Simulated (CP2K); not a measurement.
MnAu under changes of volume

One of the cells (16.503 Å³/atom); the others are scaled copies at fixed shape and fractional positions:

```
Au Mn
1.0
     3.20776    0.00000    0.00000
     0.00000    3.20776    0.00000
     0.00000    0.00000    3.20776
Au Mn
1 1
Direct
  0.00000 0.00000 0.00000
  0.50000 0.50000 0.50000
```

The cell comes from a database or a generator and needn't be the stable form of this composition.

```yaml
Program: CP2K 2026.2
Functional: LDA
Potentials_or_basis: GTH_POTENTIALS Au GTH-PADE-q11, Mn GTH-PADE-q15; TZVP-MOLOPT-SR-GTH basis
Density_cutoff: 6803 eV
k_mesh: 8 × 8 × 8
Occupations: fermi-dirac, width 0.0259 eV
Spin: collinear spin, ferromagnetic start
Starting_moments: "[0.0, 4.0] μB"
```

| volume (Å³/atom) | energy over the lowest point (meV/atom) | pressure (GPa) | moment (μB per cell) |
| --- | --- | --- | --- |
| 15.513 | 0.00 | -2.2 | 3.95 |
| 15.843 | 7.53 | -4.6 | 4.03 |
| 16.173 | 19.16 | -6.8 | 4.10 |
| 16.503 | 35.18 | -8.8 | 4.15 |
| 16.834 | ? | ? | ? |
| 17.164 | 78.95 | -12.3 | 4.24 |
| 17.494 | 105.84 | -13.9 | 4.26 |

Task: What does the run at 16.834 Å³/atom give?

Result: Energy over the lowest point 55.32 meV/atom; pressure -10.6 GPa; moment 4.20 μB per cell.

Worked out: A Birch-Murnaghan fit of order 3 (a polynomial in V^(-2/3)) to the other rows has its minimum at 15.18 Å³/atom, just outside them, with B0 = V·E''(V) = 113 GPa (rough, since the energies scatter). It gives 55.25 meV/atom at 16.834 Å³/atom, against the run's 55.32, and -dE/dV = -10.6 GPa, against -10.6. A parabola through the other rows of the moment, of slope 0.124 μB per Å³/atom there, gives 4.20 μB, against the run's 4.20.

Energies are extrapolated to zero smearing.

Caveats: with these potentials and basis sets, volumes of gold and of layered tellurides can stand 1.5 % and more from those of plane-wave programs; the basis of atomic orbitals isn't converged, which shifts pressures, moduli and gaps.

Run times: 7 timed runs behind this (LDA single point; inputs of 2 atoms) needed 2.3 to 5.3 min of wall time each (median 3.6 min), on one thread of AMD EPYC 7571. Launch command: `OMP_NUM_THREADS=1 cp2k.psmp -i mnau_eos.inp -o mnau_eos.out`. The hosts were shared with other jobs, which can slow a run.
